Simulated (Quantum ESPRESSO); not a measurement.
MoSe2, 6 atoms in the cell. It takes space group R3m (No. 160, trigonal). Conventional cell: a = 3.292 Å, b = 3.292 Å, c = 19.392 Å, α = 90.00°, β = 90.00°, γ = 120.00°. Mo (site symmetry 3m) has 6 Se at 2.49 Å as nearest neighbours. Se (site symmetry 3m) is surrounded by 3 Mo at 2.49 Å. Around Se (site symmetry 3m) lie 3 Mo at 2.49 Å. Measurements of this composition are mostly on another form, of space group No. 194.

| Property | Result |
| --- | --- |
| Program | Quantum ESPRESSO 7.5 |
| Task | single point |
| Functional | PBE |
| Potentials or basis | GBRV 1.5 PBE |
| Cutoff | 612 eV |
| Density cutoff | 4898 eV |
| k mesh | 7 × 4 × 7 |
| Occupations | gaussian, width 0.05 eV |
| Spin | collinear spin, antiferromagnetic start |
| Starting moments | [2.0, 0.0, 0.0, -2.0, -0.0, -0.0] μB |
| Hubbard terms | Mo d U = 2 eV |
| Hubbard projectors | ortho-atomic |
| Double | 1 |
| Start of the occupations | atomic |
| Moments locked | none |
| Magnetic state asked for | afm_doubled |
| Formal shell electrons | 1 d2, 4 d2 |
| SCF threshold | 2.4e-07 Ry |
| Most SCF iterations | 100 |
| Mixing ndim | 20 |
| Mixing beta | 0.7 |

Potentials or basis: GBRV 1.5 PBE.

Command:

```sh
$ OMP_NUM_THREADS=1 mpirun -n 2 pw.x -nk 2 -in pw.in > pw.out
```

Hardware: 2 MPI ranks on Arm Neoverse V2, on a shared host.

Task: Estimate the wall time of this run.

Result: Wall time 18 min on 2 MPI ranks on Arm Neoverse V2 (shared host), peak memory 1.2 GiB a rank. Counts: scf iterations 14, k pools 2, bands 39, k points 60, g dense 94485.
